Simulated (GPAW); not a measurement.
# PbO (Litharge) (P4/nmm) in GPAW: further runs

The runs below take PbO (Litharge) through single point, with PBE, LDA.

All numbers are computed with GPAW 26.7.0; they aren't measurements. Logs are shortened: lines on timing, memory, paths and dates and some standing lists are left out, and cuts for length are marked. The log counts tension as positive stress, the text compression.

## Step 1: The crystal as given

The structure is tetragonal, space group P4/nmm (No. 129). Conventional cell: a = 3.990 Å, b = 3.990 Å, c = 5.010 Å, α = 90.00°, β = 90.00°, γ = 90.00°. Around Pb (site symmetry 4mm) lie 4 O at 2.33 Å. Around O (site symmetry -4m2) lie 4 Pb at 2.33 Å.

## Step 2: Single point, PBE

File run.py:

```python
from ase.dft.bandgap import bandgap
from ase.io import read, write
from ase.units import GPa
from gpaw import GPAW, PW

atoms = read('POSCAR')

calc = GPAW(mode=PW(550),
            xc='PBE',
            kpts={'size': (6, 6, 5), 'gamma': True},
            occupations={'name': 'fermi-dirac', 'width': 0.05},
            nbands=33,
            maxiter=120,
            txt='gpaw.txt')
atoms.calc = calc
energy = atoms.get_potential_energy()
forces = atoms.get_forces()
stress = atoms.get_stress()
calc.write('gs.gpw')
write('result.traj', atoms)
print(f'Energy: {energy:.6f} eV')
print('Forces (eV/A):')
print(forces.round(4))
print('Stress (GPa):', (stress / GPa).round(3))
print('Fermi level:', round(calc.get_fermi_level(), 4), 'eV')
print(f'Gap: {bandgap(calc)[0]:.4f} eV, direct: {bandgap(calc, direct=True)[0]:.4f} eV')
```

File POSCAR:

```
PbO
1.0
    3.9900000000      0.0000000000      0.0000000000
    0.0000000000      3.9900000000      0.0000000000
    0.0000000000      0.0000000000      5.0100000000
Pb O
2 2
Direct
    0.5000000000      0.0000000000      0.7600000000
    0.0000000000      0.5000000000      0.2400000000
    0.5000000000      0.5000000000      0.0000000000
    0.0000000000      0.0000000000      0.0000000000
```

Potentials or basis: GPAW PAW data sets (gpaw-data 1.2.1), pw.

Run with:

```
OMP_NUM_THREADS=1 python run.py
```

gpaw.txt:

```text
__  _  _
 | _ |_)|_||  |
 |__||  | ||/\| - 26.7.0

Input parameters:
  mode=PW(ecut=550.0),
  kpts=MonkhorstPack(size=(6, 6, 5), gamma=True),
  maxiter=120,
  nbands=33,
  occupations=Occupations(name='fermi-dirac', width=0.05),
  xc=XC(name='PBE')

Diagonalizing LCAO Hamiltonian
Converting LCAO to pw mode
   .---------.
  /|         |
 * |         |
 | |  Pb     |
 | |         |
 | |         |
 |Pb---------.
 |/    O    /
 O---------*

Atoms  # Å, Bohr magnetons
|   | symbol |        x |        y |        z |    initial magnetic moments |
|---|--------|----------|----------|----------|-----------------------------|
| 0 |     Pb | 1.995000 | 0.000000 | 3.807600 | ( 0.0000,  0.0000,  0.0000) |
| 1 |     Pb | 0.000000 | 1.995000 | 1.202400 | ( 0.0000,  0.0000,  0.0000) |
| 2 |      O | 1.995000 | 1.995000 | 0.000000 | ( 0.0000,  0.0000,  0.0000) |
| 3 |      O | 0.000000 | 0.000000 | 0.000000 | ( 0.0000,  0.0000,  0.0000) |

Unit cell  # Å
| periodic |        x |        y |        z |  lengths |    angles |
|----------|----------|----------|----------|----------|-----------|
|      yes | 3.990000 | 0.000000 | 0.000000 | 3.990000 | 90.000000 |
|      yes | 0.000000 | 3.990000 | 0.000000 | 3.990000 | 90.000000 |
|      yes | 0.000000 | 0.000000 | 5.010000 | 5.010000 | 90.000000 |

Number of symmetries: 8
Symmetry operations  # r_c * U_cc + t_c -> r_c
|   | kind |            matrix            |
|---|------|------------------------------|
| 0 |  E   |  1, 0, 0,  0, 1, 0,  0, 0, 1 |
| 1 |  σ   |  1, 0, 0,  0,-1, 0,  0, 0, 1 |
| 2 |  C2  |  0, 1, 0,  1, 0, 0,  0, 0,-1 |
| 3 |  S4  |  0, 1, 0, -1, 0, 0,  0, 0,-1 |
| 4 |  S4  |  0,-1, 0,  1, 0, 0,  0, 0,-1 |
| 5 |  C2  |  0,-1, 0, -1, 0, 0,  0, 0,-1 |
| 6 |  σ   | -1, 0, 0,  0, 1, 0,  0, 0, 1 |
| 7 |  C2  | -1, 0, 0,  0,-1, 0,  0, 0, 1 |

BZ-sampling:
  Number of BZ points: 180
  Number of IBZ points: 30

  Monkhorst-Pack size: [6, 6, 5]
  Monkhorst-Pack shift: [0.08333333333333333, 0.08333333333333333, 0.0]

K-points  # in reciprocal-cell coordinates
|     |                                coordinates |     weight |
|-----|--------------------------------------------|------------|
|   0 | (  0.00000000,   0.00000000,   0.00000000) | 0.00555556 |
|   1 | (  0.00000000,   0.00000000,   0.20000000) | 0.01111111 |
|   2 | (  0.00000000,   0.00000000,   0.40000000) | 0.01111111 |
|   3 | (  0.16666667,   0.00000000,   0.00000000) | 0.02222222 |
|   4 | (  0.16666667,   0.00000000,   0.20000000) | 0.04444444 |
|   5 | (  0.16666667,   0.00000000,   0.40000000) | 0.04444444 |
|   6 | (  0.16666667,   0.16666667,   0.00000000) | 0.02222222 |
|   7 | (  0.16666667,   0.16666667,   0.20000000) | 0.04444444 |
|   8 | (  0.16666667,   0.16666667,   0.40000000) | 0.04444444 |
|   9 | (  0.33333333,   0.00000000,   0.00000000) | 0.02222222 |
| ... |                                            |            |
|  29 | (  0.50000000,   0.50000000,   0.40000000) | 0.01111111 |

Plane wave coefficients: 2353
Cutoff: 550.0 eV

Spin-components: 1 (collinear spins)
Bands:           33
Projectors:      22
Spin-degeneracy: 2
Datatype:        complex128

Parallelization:
  kpt:    1
  domain: 1
  band:   1

Density:
  Valence electrons: 40.0
  Components: 1
  Grid points: [24 24 28]
  Charge: 0.0  # |e|

Potential:
  Grid points: [24 24 28]

species:
  Pb:
    name:    Lead
    Z:       82.0
    valence: 14
    core:    68
    charge:  0.0  # [|e|]
    compensation charges:
      type: gauss
      rc: 0.38  # [Å]
      lmax: 2
    cutoffs:
      filter: 2.36  # [Å]
      core: 2.43  # [Å]
    projectors
    | kind |    occ | energy [eV] | rcut [Å] |
    |------|--------|-------------|----------|
    |   6s |  2.000 |     -11.969 |    1.259 |
    |   6p |  2.000 |      -3.506 |    1.275 |
    |   5d | 10.000 |     -21.211 |    1.217 |
    |    s |        |      15.243 |    1.259 |
    |    p |        |      23.705 |    1.275 |
    |    d |        |       6.001 |    1.217 |

    Using partial waves for Pb as LCAO basis

  O:
    name:    Oxygen
    Z:       8.0
    valence: 6
    core:    2
    charge:  0.0  # [|e|]
    compensation charges:
      type: gauss
      rc: 0.21  # [Å]
      lmax: 2
    cutoffs:
      filter: 1.17  # [Å]
      core: 0.83  # [Å]
    projectors
    | kind |    occ | energy [eV] | rcut [Å] |
    |------|--------|-------------|----------|
    |   2s |  2.000 |     -23.961 |    0.688 |
    |   2p |  4.000 |      -9.029 |    0.598 |
    |    s |        |       3.251 |    0.688 |
    |    p |        |      18.182 |    0.598 |
    |    d |        |       0.000 |    0.619 |

    Using partial waves for O as LCAO basis

Reference energy: -1138630.631331  # eV

eigensolver:
  PPCG
  Converge bands: occupied
  niter=2

density mixing:
  MSR1-Mixer
  Pratt-step length: 0.05
  Maximum mixing coefficient: 0.75
  Old densities: 10
  SVD Regularization: 0.005
  Good broyden scale: 1.0
  Trust region scale: 1.0
  Backstep threshold: 4.0
  History deletion threshold: 6.0
  Fourier metric: weight=20.0, sigma=0.015

occupation numbers:
  Fermi-Dirac:
    width: 0.0500  # eV

poisson solver:
  ecut: 4400.0  # eV

xc functional:
  name: PBE with 2 nearest neighbor stencil

convergence criteria:
- Maximum [total energy] change in last 3 cyles: 0.0005 eV / valence electron
- Maximum integral of absolute [dens]ity change: 0.0001 electrons / valence electron
- Maximum integral of absolute [eigenst]ate change: 4e-08 eV^2 / valence electron
maximum number of iterations: 120

SCF iterations
|iter     | |      energy | eigst |  dens |
|---------|-|-------------|-------|-------|
|iter:   1| |  -26.045631 | +0.04 |       |
|iter:   2| |  -24.694098 | -1.28 | -0.97 |
|iter:   3| |  -22.071502 | -0.67 | -1.03 |
|iter:   4| |  -22.038298 | -2.64 | -1.51 |
|iter:   5| |  -22.034874 | -2.61 | -1.72 |
|iter:   6| |  -22.034933c| -3.62 | -2.54 |
|iter:   7| |  -22.035159c| -4.72 | -2.95 |
|iter:   8| |  -22.035115c| -5.15 | -3.22 |
|iter:   9| |  -22.035109c| -6.29 | -3.73 |
|iter:  10| |  -22.035109c| -7.21 | -4.36c|
|iter:  11| |  -22.035109c| -7.45c| -4.72c|

Converged in 11 steps
Energy contributions relative to reference atoms: (reference = -1138630.631331)

Energy contributions:
  Kinetic:          41.043556
  Coulomb:         -39.593820
  Zero:             -0.045945
  External:          0.000000
  Xc:              -23.438899
  Entropy:          -0.000001
  Spinorbit:         0.000000
  ----------------------------
  Free energy:     -22.035109
  Extrapolated:    -22.035109

dipole moment: (-27.962933, -27.962933, -28.214937)  # |e|*Ang

Fermi level: 6.210
Eigenvalues  # (at kpt = [0.000, 0.000, 0.000])
| band index |      eig [eV] | occ [0-2] |
|------------|---------------|-----------|
|          0 |       -12.664 |     2.000 |
|        ... |               |           |
|         12 |        -1.458 |     2.000 |
|         13 |        -1.072 |     2.000 |
|         14 |         1.419 |     2.000 |
|         15 |         1.419 |     2.000 |
|         16 |         3.934 |     2.000 |
|         17 |         4.011 |     2.000 |
[... 8 lines left out ...]
|         26 |        13.085 |     0.000 |
|         27 |        13.669 |     0.000 |
|        ... |               |           |
|         32 |        21.773 |     0.000 |

Gap: 1.124 eV
Transition (v -> c):
  (s=0, k=0, n=19, [0.00, 0.00, 0.00]) -> (s=0, k=27, n=20, [0.50, 0.50, 0.00])
Direct/indirect transitions are different
Direct gap: 2.131 eV
Transition at: (s=0, k=27, n=19, [0.50, 0.50, 0.00])

Forces  # eV/Ang
|       x |       y |        z |
|---------|---------|----------|
| 0.00000 | 0.00000 |  0.08075 |  # Pb   0
| 0.00000 | 0.00000 | -0.08075 |  # Pb   1
| 0.00000 | 0.00000 |  0.00000 |  # O    2
| 0.00000 | 0.00000 |  0.00000 |  # O    3

Stress tensor  # eV/Ang^3
|        x |        y |        z |
|----------|----------|----------|
| 0.012324 | 0.000000 | 0.000000 |
| 0.000000 | 0.012324 | 0.000000 |
| 0.000000 | 0.000000 | 0.017386 |

# Writing to gs.gpw (mode='')
```

stdout:

```text
Energy: -22.035109 eV
Forces (eV/A):
[[ 0.      0.      0.0808]
 [ 0.      0.     -0.0808]
 [ 0.      0.      0.    ]
 [ 0.      0.      0.    ]]
Stress (GPa): [1.974 1.974 2.786 0.    0.    0.   ]
Fermi level: 6.2098 eV
Gap: 1.1236 eV, direct: 2.1314 eV
```

Wall time 49 s (1 thread of Intel Xeon at 2.60GHz (Ice Lake), shared host); peak memory 0.2 GiB.

The run converged, but some of its settings lie outside the range that counts as converged, so its numbers aren't taken as properties of the crystal.

Results:

```yaml
Free_energy: -22.0351 eV
Pressure: -2.2 GPa
Largest_force: 0.081 eV/Å
Band_gap_on_the_k_mesh: 1.12 eV, indirect (least direct gap 2.13 eV)
```

Caveat: the cutoff is short for stress and forces, so pressures can be off by a GPa or more; spin-orbit coupling is left out, which as a rule narrows the gap of such compounds by several tenths of an eV; an odd mesh through Γ misses points on the zone boundary, where band edges often lie.

## Step 3: Single point, PBE

run.py, as its differences from that of step 2:

```diff
@@ -1,3 +1,4 @@
+from ase import Atoms
 from ase.dft.bandgap import bandgap
-from ase.io import read, write
+from ase.io import write
 from ase.units import GPa
@@ -5,7 +6,15 @@
 
-atoms = read('POSCAR')
+atoms = Atoms(['Pb', 'Pb', 'O', 'O'],
+              cell=[[3.99, 0.0, 0.0],
+                    [0.0, 3.99, 0.0],
+                    [0.0, 0.0, 5.01]],
+              scaled_positions=[[0.5, 0.0, 0.76],
+                                [0.0, 0.5, 0.24],
+                                [0.5, 0.5, 0.0],
+                                [0.0, 0.0, 0.0]],
+              pbc=True)
 
-calc = GPAW(mode=PW(550),
+calc = GPAW(mode=PW(650),
             xc='PBE',
-            kpts={'size': (6, 6, 5), 'gamma': True},
+            kpts={'size': (5, 5, 4), 'gamma': True},
             occupations={'name': 'fermi-dirac', 'width': 0.05},
```

Potentials or basis: GPAW PAW data sets (gpaw-data 1.2.1), pw.

Run with:

```
OMP_NUM_THREADS=1 python run.py
```

Run time: 20 s. Hardware: 1 thread of Intel Xeon 6975P-C (Granite Rapids), shared host; peak memory 0.19 GiB.

It converged, with:

```
Free energy            : -22.3507 eV
Pressure               : 1.2 GPa
Largest force          : 0.079 eV/Å
Band gap on the k mesh : 1.59 eV, indirect (least direct gap 2.39 eV)
```

Forces on the atoms (eV/Å):
```
Pb   0.000  0.000  0.079
Pb   0.000  0.000 -0.079
O    0.000  0.000  0.000
O    0.000  0.000  0.000
```

Stress tensor (GPa, compression positive):
```
1.47 0.00 0.00
0.00 1.47 0.00
0.00 0.00 0.69
```

Levels at points of the mesh, in eV from the valence-band top:
| k point | band 16 | band 17 | band 18 | band 19 | band 20 | band 21 | band 22 | band 23 | band 24 | band 25 |
| --- | --- | --- | --- | --- | --- | --- | --- | --- | --- | --- |
| (0.00, 0.00, 0.00) | -4.21 | -1.69 | -1.62 | -1.62 | 0.00 | 2.39 | 5.51 | 5.51 | 5.55 | 6.57 |
| (0.00, 0.00, 0.50) | -4.05 | -1.73 | -1.65 | -1.65 | -0.97 | 2.03 | 3.90 | 3.90 | 4.20 | 8.62 |

Caveat: the cutoff is short for stress and forces, so pressures can be off by a GPa or more; spin-orbit coupling is left out, which as a rule narrows the gap of such compounds by several tenths of an eV; an odd mesh through Γ misses points on the zone boundary, where band edges often lie.

## Step 4: Single point, LDA

run.py, as its differences from that of step 3:

```diff
@@ -16,5 +16,5 @@
 
-calc = GPAW(mode=PW(650),
-            xc='PBE',
-            kpts={'size': (5, 5, 4), 'gamma': True},
+calc = GPAW(mode=PW(600),
+            xc='LDA',
+            kpts={'size': (6, 6, 5), 'gamma': True},
             occupations={'name': 'fermi-dirac', 'width': 0.05},
```

Potentials or basis: the program's PAW data sets (release 1.2.1) made for this functional, pw.

Run with:

```
OMP_NUM_THREADS=1 python run.py
```

gpaw.txt:

```text
__  _  _
 | _ |_)|_||  |
 |__||  | ||/\| - 26.7.0

Input parameters:
  mode=PW(ecut=600.0),
  kpts=MonkhorstPack(size=(6, 6, 5), gamma=True),
  maxiter=120,
  nbands=33,
  occupations=Occupations(name='fermi-dirac', width=0.05),
  xc=XC(name='LDA')

Diagonalizing LCAO Hamiltonian
Converting LCAO to pw mode
   .---------.
  /|         |
 * |         |
 | |  Pb     |
 | |         |
 | |         |
 |Pb---------.
 |/    O    /
 O---------*

Atoms  # Å, Bohr magnetons
|   | symbol |        x |        y |        z |    initial magnetic moments |
|---|--------|----------|----------|----------|-----------------------------|
| 0 |     Pb | 1.995000 | 0.000000 | 3.807600 | ( 0.0000,  0.0000,  0.0000) |
| 1 |     Pb | 0.000000 | 1.995000 | 1.202400 | ( 0.0000,  0.0000,  0.0000) |
| 2 |      O | 1.995000 | 1.995000 | 0.000000 | ( 0.0000,  0.0000,  0.0000) |
| 3 |      O | 0.000000 | 0.000000 | 0.000000 | ( 0.0000,  0.0000,  0.0000) |

Unit cell  # Å
| periodic |        x |        y |        z |  lengths |    angles |
|----------|----------|----------|----------|----------|-----------|
|      yes | 3.990000 | 0.000000 | 0.000000 | 3.990000 | 90.000000 |
|      yes | 0.000000 | 3.990000 | 0.000000 | 3.990000 | 90.000000 |
|      yes | 0.000000 | 0.000000 | 5.010000 | 5.010000 | 90.000000 |

Number of symmetries: 8
Symmetry operations  # r_c * U_cc + t_c -> r_c
|   | kind |            matrix            |
|---|------|------------------------------|
| 0 |  E   |  1, 0, 0,  0, 1, 0,  0, 0, 1 |
| 1 |  σ   |  1, 0, 0,  0,-1, 0,  0, 0, 1 |
| 2 |  C2  |  0, 1, 0,  1, 0, 0,  0, 0,-1 |
| 3 |  S4  |  0, 1, 0, -1, 0, 0,  0, 0,-1 |
| 4 |  S4  |  0,-1, 0,  1, 0, 0,  0, 0,-1 |
| 5 |  C2  |  0,-1, 0, -1, 0, 0,  0, 0,-1 |
| 6 |  σ   | -1, 0, 0,  0, 1, 0,  0, 0, 1 |
| 7 |  C2  | -1, 0, 0,  0,-1, 0,  0, 0, 1 |

BZ-sampling:
  Number of BZ points: 180
  Number of IBZ points: 30

  Monkhorst-Pack size: [6, 6, 5]
  Monkhorst-Pack shift: [0.08333333333333333, 0.08333333333333333, 0.0]

K-points  # in reciprocal-cell coordinates
|     |                                coordinates |     weight |
|-----|--------------------------------------------|------------|
|   0 | (  0.00000000,   0.00000000,   0.00000000) | 0.00555556 |
|   1 | (  0.00000000,   0.00000000,   0.20000000) | 0.01111111 |
|   2 | (  0.00000000,   0.00000000,   0.40000000) | 0.01111111 |
|   3 | (  0.16666667,   0.00000000,   0.00000000) | 0.02222222 |
|   4 | (  0.16666667,   0.00000000,   0.20000000) | 0.04444444 |
|   5 | (  0.16666667,   0.00000000,   0.40000000) | 0.04444444 |
|   6 | (  0.16666667,   0.16666667,   0.00000000) | 0.02222222 |
[... 72 lines left out ...]
    |   2p |  4.000 |      -9.195 |    0.598 |
    |    s |        |       3.459 |    0.688 |
    |    p |        |      18.016 |    0.598 |
    |    d |        |       0.000 |    0.619 |

    Using partial waves for O as LCAO basis

Reference energy: -1137997.683398  # eV

eigensolver:
  PPCG
  Converge bands: occupied
  niter=2

density mixing:
  MSR1-Mixer
  Pratt-step length: 0.05
  Maximum mixing coefficient: 0.75
  Old densities: 10
  SVD Regularization: 0.005
  Good broyden scale: 1.0
  Trust region scale: 1.0
  Backstep threshold: 4.0
  History deletion threshold: 6.0
  Fourier metric: weight=20.0, sigma=0.015

occupation numbers:
  Fermi-Dirac:
    width: 0.0500  # eV

poisson solver:
  ecut: 4800.0  # eV

xc functional:
  name: None

convergence criteria:
- Maximum [total energy] change in last 3 cyles: 0.0005 eV / valence electron
- Maximum integral of absolute [dens]ity change: 0.0001 electrons / valence electron
- Maximum integral of absolute [eigenst]ate change: 4e-08 eV^2 / valence electron
maximum number of iterations: 120

SCF iterations
|iter     | |      energy | eigst |  dens |
|---------|-|-------------|-------|-------|
|iter:   1| |  -29.193211 | +0.07 |       |
|iter:   2| |  -27.866099 | -1.29 | -0.98 |
|iter:   3| |  -25.309801 | -0.74 | -1.05 |
|iter:   4| |  -25.255945 | -2.73 | -1.52 |
|iter:   5| |  -25.232043 | -2.85 | -1.73 |
|iter:   6| |  -25.231541 | -3.74 | -2.60 |
|iter:   7| |  -25.231582c| -5.01 | -3.04 |
|iter:   8| |  -25.231569c| -5.47 | -3.61 |
|iter:   9| |  -25.231565c| -6.32 | -3.93 |
|iter:  10| |  -25.231565c| -7.49c| -4.39c|

Converged in 10 steps
Energy contributions relative to reference atoms: (reference = -1137997.683398)

Energy contributions:
  Kinetic:          31.529219
  Coulomb:         -31.528365
  Zero:             -0.005550
  External:          0.000000
  Xc:              -25.226868
  Entropy:          -0.000001
  Spinorbit:         0.000000
  ----------------------------
  Free energy:     -25.231565
  Extrapolated:    -25.231565

dipole moment: (-28.003111, -28.003111, -28.132023)  # |e|*Ang

Fermi level: 5.761
Eigenvalues  # (at kpt = [0.000, 0.000, 0.000])
| band index |      eig [eV] | occ [0-2] |
|------------|---------------|-----------|
|          0 |       -12.814 |     2.000 |
|        ... |               |           |
|         12 |        -1.969 |     2.000 |
|         13 |        -1.488 |     2.000 |
|         14 |         0.974 |     2.000 |
|         15 |         0.974 |     2.000 |
|         16 |         3.542 |     2.000 |
|         17 |         3.601 |     2.000 |
[... 8 lines left out ...]
|         26 |        12.593 |     0.000 |
|         27 |        13.181 |     0.000 |
|        ... |               |           |
|         32 |        21.190 |     0.000 |

Gap: 1.101 eV
Transition (v -> c):
  (s=0, k=0, n=19, [0.00, 0.00, 0.00]) -> (s=0, k=27, n=20, [0.50, 0.50, 0.00])
Direct/indirect transitions are different
Direct gap: 2.069 eV
Transition at: (s=0, k=27, n=19, [0.50, 0.50, 0.00])

Forces  # eV/Ang
|        x |       y |        z |
|----------|---------|----------|
|  0.00000 | 0.00000 |  0.66756 |  # Pb   0
|  0.00000 | 0.00000 | -0.66756 |  # Pb   1
|  0.00000 | 0.00000 |  0.00000 |  # O    2
| -0.00000 | 0.00000 |  0.00000 |  # O    3

Stress tensor  # eV/Ang^3
|        x |        y |        z |
|----------|----------|----------|
| 0.042327 | 0.000000 | 0.000000 |
| 0.000000 | 0.042327 | 0.000000 |
| 0.000000 | 0.000000 | 0.039366 |

# Writing to gs.gpw (mode='')
```

Run time: 25 s. Hardware: 1 thread of AMD EPYC 9R45 (Zen 5), shared host; peak memory 0.21 GiB.

What came out:

```
Free energy            : -25.2316 eV
Pressure               : -6.6 GPa
Largest force          : 0.668 eV/Å
Band gap on the k mesh : 1.10 eV, indirect (least direct gap 2.07 eV)
```

Forces in eV/Å, atoms in the order of the input:
```
Pb   0.000  0.000  0.668
Pb   0.000  0.000 -0.668
O    0.000  0.000  0.000
O    0.000  0.000  0.000
```

Caveat: the cutoff is short for stress and forces, so pressures can be off by a GPa or more; spin-orbit coupling is left out, which as a rule narrows the gap of such compounds by several tenths of an eV; an odd mesh through Γ misses points on the zone boundary, where band edges often lie. As with any semilocal functional, this LDA gap is likely too small.
